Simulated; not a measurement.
## SrO: the effect of functional

Crystal: SrO.

```
Sr O
1.0
     3.60005    0.00000    0.00000
    -1.80002    3.11773    0.00000
     0.00000    0.00000    6.29912
Sr O
2 2
Direct
  0.66667 0.33333 0.75000
  0.33333 0.66667 0.25000
  0.00000 0.00000 0.50000
  0.00000 0.00000 0.00000
```

Measurements of this composition are mostly on another form, of space group No. 225.

The cell isn't the ideal one: volume scaled by 1.04.

Alike in all runs:

| Quantity | Value |
| --- | --- |
| Program | unnamed code |
| Task | single point |
| Potentials or basis | all-electron LAPW, scalar-relativistic |
| Basis error allowed | 0.002 eV/atom |
| k mesh | 9 × 9 × 5 |
| Occupations | fermi-dirac, width 0.05 eV |
| Spin | no spin polarisation |

Q: One run gave: gap on the mesh 3.43 eV; pressure -3.6 GPa. Which functional did it use?
A. r2SCAN
B. LDA
C. PBEsol

A: A.

```tsv
functional	cutoff	gap on the mesh (eV)	pressure (GPa)
LDA	193 eV (chosen from the basis error)	2.66	-8.3
PBEsol	194 eV (chosen from the basis error)	2.72	-5.3
r2SCAN	194 eV (chosen from the basis error)	3.43	-3.6
```

Caveats: an odd mesh through Γ misses points on the zone boundary, where band edges often lie.

Runs at the PBE level aren't shown here.

Wall times with 4 atoms in the input: LDA single point, 12 s; PBEsol single point, 12 s; r2SCAN single point, 13 s. They ran on 2 threads of Intel Xeon at 2.7 GHz. Launch command: `dft run input.yaml --threads 2 --pin off --max-ram 6144MiB --backend cpu --events-out ev --progress --plain --runs-dir out`. Each time covers all that its run computed. The hosts were shared, and the program was a development build.
